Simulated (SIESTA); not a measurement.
Here is a SIESTA 5.4.2 calculation.

Contents of HgS.fdf:

```
SystemName                      Metacinnabar
SystemLabel                     HgS
NumberOfSpecies                 2
NumberOfAtoms                   2
%block ChemicalSpeciesLabel
  1  80 Hg
  2  16 S
%endblock ChemicalSpeciesLabel

LatticeConstant                 1.0 Ang
%block LatticeVectors
     0.0000000000     2.9258500000     2.9258500000
     2.9258500000     0.0000000000     2.9258500000
     2.9258500000     2.9258500000     0.0000000000
%endblock LatticeVectors
AtomicCoordinatesFormat         Fractional
%block AtomicCoordinatesAndAtomicSpecies
     0.0000000000     0.0000000000     0.0000000000  1  Hg
     0.7500000000     0.7500000000     0.7500000000  2  S
%endblock AtomicCoordinatesAndAtomicSpecies

%block kgrid.MonkhorstPack
    8   0   0  0.0
    0   8   0  0.0
    0   0   8  0.0
%endblock kgrid.MonkhorstPack
XC.Functional                   GGA
XC.Authors                      PBE
PAO.BasisSize                   TZDP
PAO.EnergyShift                 0.01 Ry
Mesh.Cutoff                     800 Ry
OccupationFunction              FD
ElectronicTemperature           0.05 eV
MaxSCFIterations                120
SCF.MustConverge                false
SCF.Mixer.Method                Pulay
SCF.Mixer.Weight                0.25
SCF.Mixer.History               8
SCF.DM.Tolerance                5.0e-05
SCF.H.Tolerance                 1.0e-03 eV
WriteForces                     true
Charge.Mulliken                 end
BandLinesScale                  ReciprocalLatticeVectors
%block BandLines
    1    0.000000   0.000000   0.000000  \Gamma
   12    0.500000   0.000000   0.500000  X
    6    0.500000   0.250000   0.750000  W
    4    0.375000   0.375000   0.750000  K
   13    0.000000   0.000000   0.000000  \Gamma
   11    0.500000   0.500000   0.500000  L
    8    0.625000   0.250000   0.625000  U
    4    0.500000   0.250000   0.750000  W
    9    0.500000   0.500000   0.500000  L
    8    0.375000   0.375000   0.750000  K
    1    0.625000   0.250000   0.625000  U
    4    0.500000   0.000000   0.500000  X
%endblock BandLines
%block PAO.PolarizationScheme
  Hg non-perturbative
  S non-perturbative
%endblock PAO.PolarizationScheme
```

Potentials or basis: PseudoDojo 0.4 standard (PBE files), TZDP (energy shift 0.01 Ry).

Launch:

```bash
$ siesta < HgS.fdf > HgS.out 2>&1
```

Task: What does it give for the band gap on the k mesh?

Result: 0.37 eV, direct.

Task: Predict the band gap along the path.

Result: 0.37 eV, direct.

Task: Estimate the pressure.

Result: -1.3 GPa.

Levels at the corners of the path, in eV from the valence-band top:
```
point  band 9  band 10  band 11  band 12  band 13  band 14  band 15  band 16  band 17  band 18
    Γ   -6.43    -6.43     0.00     0.00     0.00     0.37     6.09     6.09     6.09    11.43
    X   -6.23    -5.91    -4.82    -2.30    -2.30     3.53     4.27     9.28    10.86    10.86
    W   -6.46    -5.64    -5.06    -2.68    -2.35     4.20     6.34     7.51     8.42    11.02
    K   -6.32    -5.74    -5.01    -2.81    -1.87     3.74     5.61     8.80     8.88    10.26
    Γ   -6.43    -6.43     0.00     0.00     0.00     0.37     6.09     6.09     6.09    11.43
    L   -6.35    -5.97    -5.32    -0.98    -0.98     2.10     6.92     6.92     8.39    12.41
    U   -6.32    -5.74    -5.01    -2.81    -1.87     3.74     5.61     8.80     8.88    10.26
    W   -6.46    -5.64    -5.06    -2.68    -2.35     4.20     6.34     7.51     8.42    11.02
    L   -6.35    -5.97    -5.32    -0.98    -0.98     2.10     6.92     6.92     8.39    12.41
    K   -6.32    -5.74    -5.01    -2.81    -1.87     3.74     5.61     8.80     8.88    10.26
    U   -6.32    -5.74    -5.01    -2.81    -1.87     3.74     5.61     8.80     8.88    10.26
    X   -6.23    -5.91    -4.82    -2.30    -2.30     3.53     4.27     9.28    10.86    10.86
```

Caveat: semicore shells carry a single zeta, which can move pressures by several GPa and volumes by a few percent; the valence orbitals were made in a potential fitted to the semicore shell under them, which widens gaps by tenths of an eV or more; spin-orbit coupling is left out, which moves the levels of the heavy elements; the basis of atomic orbitals isn't converged, which shifts pressures, moduli and gaps. As with any semilocal functional, this PBE gap is likely too small.

The PBE band structure behind this (2 atoms in its input) took 16 s (wall time) on one thread of AMD EPYC 9R45 (Zen 5). The host was shared with other jobs.
